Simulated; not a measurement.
# MnPt (P4/mmm): a run that goes wrong, beside a sound one

A flawed run on MnPt and a sound one for comparison.

Everything below comes from runs of the program. Logs are shortened: lines on timing, memory, paths and dates and some standing lists are left out, and cuts for length are marked.

**1. The structure**

The structure is tetragonal, space group P4/mmm (No. 123). Conventional cell: a = 2.830 Å, b = 2.830 Å, c = 3.660 Å, α = 90.00°, β = 90.00°, γ = 90.00°. Pt (site symmetry 4/mmm) is surrounded by 8 Mn at 2.71 Å and 4 Pt at 2.83 Å. Mn (site symmetry 4/mmm) is surrounded by 8 Pt at 2.71 Å and 4 Mn at 2.83 Å.

**2. A run with an altered input**

File input.yaml:

```yaml
crystal:
  lattice:
    - [2.83, 0.0, 0.0]
    - [0.0, 2.83, 0.0]
    - [0.0, 0.0, 3.66]
  atoms:
    - { symbol: Pt, position: [0.5, 0.5, 0.5] }
    - { symbol: Mn, position: [0.0, 0.0, 0.0], spin: 4.0 }
hamiltonian:
  xc: pbesol
  pseudopotentials: { kind: paw }
magnetization:
  spin_polarized: true
kpoints:
  mp_grid: { grid: [9, 9, 7] }
  band_path:
    path:
      - [[0.0, 0.0, 0.0], [0.0, 0.5, 0.0], [0.5, 0.5, 0.0], [0.0, 0.0, 0.0], [0.0, 0.0, 0.5], [0.0, 0.5, 0.5], [0.5, 0.5, 0.5], [0.0, 0.0, 0.5]]
      - [[0.0, 0.5, 0.0], [0.0, 0.5, 0.5]]
      - [[0.5, 0.5, 0.0], [0.5, 0.5, 0.5]]
    npoints: 14
scf:
  occupations: { method: fermi_dirac, width: 0.05 }
  n_extra_bands: 6
  max_iter: 60
output:
  forces: true
  stress: true
  eigenvalues: true
  fatbands: false
basis:
  ENCUT: 0.3
```

Potentials or basis: built-in PAW.

Run with:

```sh
dft run input.yaml --threads 2 --pin off --max-ram 5632MiB --backend cpu --events-out ev --progress --plain --runs-dir out
```

The log of the run:

```text
Error: YAML parse error: error: line 32 column 3: unknown field `ENCUT`, expected one of ecutwfc, ecutrho_ratio, smooth_cutoff_half_width, xc_grid, low_memory, fft_grid_basis, precision, gaussian, splines
  --> <input>:32:3
   |
30 |   fatbands: false
31 | basis:
32 |   ENCUT: 0.3
   |   ^ unknown field `ENCUT`, expected one of ecutwfc, ecutrho_ratio, smooth_cutoff_half_width, xc_grid, low_memory, fft_grid_basis, precision, gaussian, splines
```

It took 0.02 s on 2 threads of Arm Neoverse V2, shared host; peak memory 0.023 GiB.

The program refused the input. The fault, put in on purpose: a keyword of another program (basis.ENCUT = 0.3).

**3. Band structure, PBEsol, collinear spin, ferromagnetic start**

Edit input.yaml of step 2 so:

```diff
@@ -24,3 +24,2 @@
   n_extra_bands: 6
-  max_iter: 60
 output:
@@ -29,4 +28,2 @@
   eigenvalues: true
-  fatbands: false
-basis:
-  ENCUT: 0.3
+  fatbands: true
```

Potentials or basis: built-in PAW.

Run with:

```sh
dft run input.yaml --threads 2 --pin off --max-ram 5632MiB --backend cpu --events-out ev --progress --plain --runs-dir out
```

It took 6.3 s on 2 threads of Arm Neoverse V2, shared host; peak memory 0.36 GiB.

Results (log left out):

```
Free energy            : -16252.9998 eV
Pressure               : -4.1 GPa
Band gap on the k mesh : none (metal or under the smearing width)
Net moment             : 4.13 μB per cell
Absolute moment        : 4.22 μB per cell
Site moments           : Pt +0.36; Mn +3.70 μB
```

Stress tensor (GPa, compression positive):
```
-2.87  0.00  0.00
 0.00 -2.87  0.00
 0.00  0.00 -6.70
```

Levels at the corners of the path, in eV from the Fermi level:
Spin up:
```tsv
point	band 16	band 17	band 18	band 19	band 20	band 21
Γ	-1.31	-0.41	-0.08	-0.08	2.84	10.24
X	-2.10	-1.77	-1.63	0.26	1.36	10.77
M	0.06	0.06	0.09	0.99	0.99	6.56
Γ	-1.31	-0.41	-0.08	-0.08	2.84	10.24
Z	-1.89	-1.85	-1.85	-1.37	-1.08	14.82
R	-0.79	-0.56	-0.40	-0.30	-0.19	4.32
A	-1.66	-0.90	0.10	6.67	6.67	6.96
Z	-1.89	-1.85	-1.85	-1.37	-1.08	14.82
X	-2.10	-1.77	-1.63	0.26	1.36	10.77
R	-0.79	-0.56	-0.40	-0.30	-0.19	4.32
M	0.06	0.06	0.09	0.99	0.99	6.56
A	-1.66	-0.90	0.10	6.67	6.67	6.96
```
Spin down:
| point | band 11 | band 12 | band 13 | band 14 | band 15 | band 16 | band 17 | band 18 | band 19 | band 20 |
| --- | --- | --- | --- | --- | --- | --- | --- | --- | --- | --- |
| Γ | -5.33 | -2.32 | -2.32 | -1.05 | 0.44 | 1.64 | 2.53 | 2.63 | 2.63 | 3.32 |
| X | -4.08 | -3.18 | -2.47 | -1.55 | -0.22 | 0.08 | 1.25 | 1.73 | 1.77 | 3.67 |
| M | -4.55 | -4.55 | 0.46 | 1.45 | 1.49 | 1.49 | 2.72 | 2.75 | 2.75 | 3.04 |
| Γ | -5.33 | -2.32 | -2.32 | -1.05 | 0.44 | 1.64 | 2.53 | 2.63 | 2.63 | 3.32 |
| Z | -4.66 | -2.13 | -2.08 | -2.08 | -0.87 | -0.33 | 1.39 | 1.39 | 1.49 | 2.26 |
| R | -2.89 | -2.41 | -2.32 | -0.27 | -0.27 | 0.80 | 0.90 | 2.44 | 2.59 | 2.74 |
| A | -4.42 | -1.45 | -1.43 | -0.77 | -0.77 | 0.47 | 2.06 | 3.05 | 7.10 | 7.81 |
| Z | -4.66 | -2.13 | -2.08 | -2.08 | -0.87 | -0.33 | 1.39 | 1.39 | 1.49 | 2.26 |
| X | -4.08 | -3.18 | -2.47 | -1.55 | -0.22 | 0.08 | 1.25 | 1.73 | 1.77 | 3.67 |
| R | -2.89 | -2.41 | -2.32 | -0.27 | -0.27 | 0.80 | 0.90 | 2.44 | 2.59 | 2.74 |
| M | -4.55 | -4.55 | 0.46 | 1.45 | 1.49 | 1.49 | 2.72 | 2.75 | 2.75 | 3.04 |
| A | -4.42 | -1.45 | -1.43 | -0.77 | -0.77 | 0.47 | 2.06 | 3.05 | 7.10 | 7.81 |

Caveat: spin-orbit coupling is left out, which moves the levels of the heavy elements; the PAW data sets come from PBE, with cores solved anew for the run's functional, which leaves a small shift of forces and pressure.
